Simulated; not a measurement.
MnBr2: the effect of functional

MnBr2:

```
CELL_PARAMETERS angstrom
3.84530 0.00000 0.00000
-1.92265 3.33013 0.00000
0.00000 0.00000 6.23099
ATOMIC_POSITIONS crystal
Br 0.66667 0.33333 0.75000
Br 0.33333 0.66667 0.25000
Mn 0.00000 0.00000 0.00000
```

The cell isn't the ideal one: volume scaled by 1.02.

Alike in all runs:

```yaml
Program: an electronic-structure code
Task: single point
Potentials_or_basis: built-in PAW
k_mesh: 8 × 8 × 5
Occupations: fermi-dirac, width 0.05 eV
Spin: collinear spin, ferromagnetic start
Starting_moments: "[0.0, 0.0, 4.0] μB"
```

| functional | cutoff | gap on the mesh (eV) | pressure (GPa) | largest force (eV/Å) |
| --- | --- | --- | --- | --- |
| LDA | 420 eV (not typed: the program's choice for these potentials) | ? | ? | ? |
| PBEsol | 420 eV (not typed: the program's choice for these potentials) | 1.43 | -2.2 | 0.50 |
| r2SCAN | 500 eV (not typed: the program's choice for these potentials) | 2.59 | -0.3 | 0.34 |

Q: What does the run with functional LDA give?

A: gap on the mesh 1.17 eV; pressure -4.2 GPa; largest force 0.64 eV/Å.

Caveats: odd divisions of the mesh miss points on the zone boundary, where band edges often lie, so the gap on the mesh can be too wide; the cell's inner coordinates are idealised or old, which leaves forces on the atoms; the PAW data sets come from PBE, with cores solved anew for the run's functional, which leaves a small shift of forces and pressure; this functional lacks dispersion, which binds the layers, so the pressure and a relaxed spacing across them are unreliable (some runs); the magnetic or orbital state may not be the lowest (some runs).

A k mesh can miss the band edges.

Wall-clock times with 3 atoms in the input: r2SCAN single point, 6.7 s on 2 threads of AMD EPYC 9R45 (Zen 5); PBEsol single point, 9.9 s on 2 threads of AMD EPYC 7R43 (Zen 3); LDA single point, 9.9 s on 2 threads of AMD EPYC 7R43 (Zen 3). Launch command: `dft run input.yaml --threads 2 --pin off --max-ram 5632MiB --backend cpu --events-out ev --progress --plain --runs-dir out`. The times give a sense of scale, and aren't a controlled comparison. The hosts were shared, and the program was a development build.
